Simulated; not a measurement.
## BN with an N vacancy: field gradients at two levels of theory

Cell: a supercell of BN (space group P6_3/mmc) built from a computed structure from the Materials Project (it need not be an observed phase), with the ions relaxed around the defect (PBE).

```xyz
35
Lattice="7.5049 0.0000 0.0000 -3.7525 6.4995 0.0000 0.0000 0.0000 7.3693" Properties=species:S:1:pos:R:3 pbc="T T T"
B     1.2413    0.7167    5.5270
B     0.0000    2.8941    5.5270
B    -1.2461    5.0524    5.5270
B     3.7525    0.7293    5.5270
B     2.5078    2.8851    5.5270
B     1.2461    5.0524    5.5270
B     6.2636    0.7167    5.5270
B     4.9971    2.8851    5.5270
B     3.7525    5.0661    5.5270
B     0.0000    1.4430    1.8423
B    -1.2490    3.6119    1.8423
B    -2.5028    5.7780    1.8423
B     2.5037    1.4455    1.8423
B     1.2490    3.6119    1.8423
B     0.0000    5.7752    1.8423
B     5.0012    1.4455    1.8423
B     3.7525    3.6084    1.8423
B     2.5028    5.7780    1.8423
N    -1.2352    2.1428    5.5270
N    -2.5143    4.3583    5.5270
N     2.4733   -0.0017    5.5270
N     1.2352    2.1428    5.5270
N     0.0000    4.3330    5.5270
N     5.0316   -0.0017    5.5270
N     3.7525    2.1665    5.5270
N     2.5143    4.3583    5.5270
N     0.0000    0.0000    1.8423
N    -1.2509    2.1666    1.8423
N    -2.5016    4.3329    1.8423
N     2.5018    0.0000    1.8423
N     1.2509    2.1666    1.8423
N     0.0000    4.3330    1.8423
N     5.0032    0.0000    1.8423
N     3.7525    2.1665    1.8423
N     2.5016    4.3329    1.8423
```

Atom numbers follow the list; atoms alike are taken as one site, whose name carries the number of the first.

First run. Method: Kohn–Sham DFT, PBE, plane waves and PAW, scalar-relativistic, collinear spin, 420 eV cutoff, Γ-centred 3×3×3 k-points, Fermi–Dirac smearing 0.01 eV, cell charge +2. Start moments as typed (μB): 0.5 0 0 0 0 0 0.5 0 0.5 0 0 0 0 0 0 0 0 0 0 0 0 0 0 0 0 0 0 0 0 0 0 0 0 0 0 by atom.

| site | atom | V_zz (10²¹ V/m²) | η | m (μB) |
| --- | --- | --- | --- | --- |
| B1 | 1 | -2.75 | 0.62 | 0.00 |
| B2 | 2 | 2.96 | 0.11 | 0.00 |
| B4 | 4 | 2.72 | 0.16 | 0.00 |
| B10 | 10 | 2.85 | 0.01 | 0.00 |
| B11 | 11 | 2.85 | 0.02 | 0.00 |
| B13 | 13 | 2.85 | 0.02 | 0.00 |
| N19 | 19 | 1.17 | 0.49 | 0.00 |
| N23 | 23 | -0.12 | 0.00 | 0.00 |
| N25 | 25 | 0.24 | 0.00 | 0.00 |
| N27 | 27 | 1.11 | 0.00 | 0.01 |
| N28 | 28 | 1.61 | 0.01 | 0.00 |
| N32 | 32 | 1.09 | 0.00 | 0.01 |
| N34 | 34 | 1.07 | 0.00 | 0.01 |

Second run. The same atoms and settings, except that the functional is r2SCAN and the cutoff is 500 eV.

**Question.** What does the second run give?

**Answer.** 

```
site  atom   V_zz     η  change of V_zz  m (μB)
  B1     1  -2.86  0.64           -0.11    0.00
  B2     2   3.06  0.11           +0.10    0.00
  B4     4   2.84  0.15           +0.12    0.00
 B10    10   2.95  0.01           +0.10    0.00
 B11    11   2.95  0.02           +0.10    0.00
 B13    13   2.95  0.02           +0.10    0.00
 N19    19   1.29  0.46           +0.12    0.00
 N23    23  -0.18  0.00           -0.06    0.00
 N25    25   0.19  0.00           -0.05    0.00
 N27    27   1.17  0.00           +0.06    0.01
 N28    28   1.67  0.01           +0.06    0.00
 N32    32   1.18  0.00           +0.09    0.02
 N34    34   1.15  0.00           +0.08    0.02
```

The largest change of V_zz is on B4, from 2.72 to 2.84. In per cent, |V_zz| changes by +4 on B (all sites that start above 2).

The defect repeats with the cell of 35 atoms, so it feels its images: sites between two images don't show the values beside a lone defect, and zeros or small values of η there can come from the images' arrangement. B and N carry a gradient in the pure host already, so the values there aren't the defect's effect alone. The relaxation keeps the symmetry of the vacancy's site, so distortions that break it, Jahn–Teller ones too, aren't explored. A uniform background compensates the cell's charge. The defect cell has no gap above 0.1 eV on its mesh, so the values can hang on the smearing and the k-mesh. The run lost most of its start moments on B; a state with other moments may lie lower.
For the second run: The program didn't check the stability of this electronic state in full, so a lower one may lie near.

Cost: of two timed runs behind this (inputs of 35 atoms), the shorter took 2.1 min of wall time and the longer 2.2 min, on one thread of Intel Xeon at 2.6 GHz (Ice Lake). Launch command: `dft run input.yaml --threads 1 --pin off --max-ram 3072MiB --backend cpu --events-out ev --progress --plain --runs-dir out`. The machines were shared, and the program was a development build.
